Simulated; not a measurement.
Start of a relaxation of GePd₂:

```cif
data_structure
_symmetry_space_group_name_H-M 'P-3m1'
_symmetry_Int_Tables_number 164
_cell_length_a 3.5251
_cell_length_b 3.5251
_cell_length_c 5.1328
_cell_angle_alpha 90.000
_cell_angle_beta 90.000
_cell_angle_gamma 120.000
_cell_volume 55.24
loop_
_atom_site_label
_atom_site_type_symbol
_atom_site_symmetry_multiplicity
_atom_site_Wyckoff_symbol
_atom_site_fract_x
_atom_site_fract_y
_atom_site_fract_z
_atom_site_occupancy
Ge1 Ge 1 b 0.00000 0.00000 0.50000 1
Pd1 Pd 2 d 0.33333 0.66667 0.54991 1
```

All numbers below come from an electronic-structure code, DFT PBE, scalar-relativistic, plane waves, PAW. Cutoff 420 eV, Gaussian smearing, Γ-centred meshes. Cell and atoms relax first on a coarse mesh and then on a finer one. In between, the cell is made exact in the group found at 0.06 Å. In metals the finer mesh still leaves noise of several meV/atom or more. The steps can't lower the symmetry of their start. No spin polarisation in the relaxation; trial moments died out in a coarse test.

A guess keeps its type if space group and coordination stay and the shape of the cell changes little (axis ratios within about 15 %, angles within 6°); the volume may change.

Problem. Does it keep its structure type, or change into something else?

Solution. It doesn't keep its type. The symmetry stays P-3m1 (No. 164). The volume per atom shrinks by 14.8 %, from 18.4 to 15.7 Å³. The shortest distance goes from 2.05 Å (Ge–Pd) to 2.54 Å (Ge–Pd). The ratio c/a of the conventional cell changes by a factor of 0.52. Counting neighbours within 15 % of an atom's shortest distance, the start has Ge 6, Pd 6 and the end Ge 6, Pd 9. In detail, at the end around Ge lie 6 Pd at 2.54 Å; Pd is surrounded by 3 Ge at 2.54 Å, 6 Pd at 2.85–2.89 Å and 2 Pd at 3.13 Å.

```
Ge Pd
1.0
     4.16968    0.00000    0.00000
    -2.08484    3.61105    0.00000
     0.00000    0.00000    3.12746
Ge Pd
1 2
Direct
  0.00000 0.00000 0.50000
  0.33333 0.66667 0.75570
  0.66667 0.33333 0.24430
```

The last run used a 12×12×14 mesh (in the run's order of axes) for its 3-atom cell and Gaussian smearing of 0.10 eV. A structure relaxed within its symmetry needn't be a true minimum. Another cell of GePd2 relaxed alike, in P-62m (a Materials Project cell), lies 88 meV/atom lower, so this cell isn't the stable form at this level.

Wall times, where recorded: PBE single point (2 runs, 3 atoms), 2.6 to 9.8 s each; PBE cell relaxation (4 runs, 3 to 9 atoms), 18 s to 5.1 min each. They ran on one thread of Arm Neoverse V2. Launch command: `dft run input.yaml --threads 1 --pin off --max-ram 2560MiB --backend cpu --events-out ev --progress --plain --runs-dir out`. Each time covers all that its run computed. The hosts were shared, and the program was a development build.
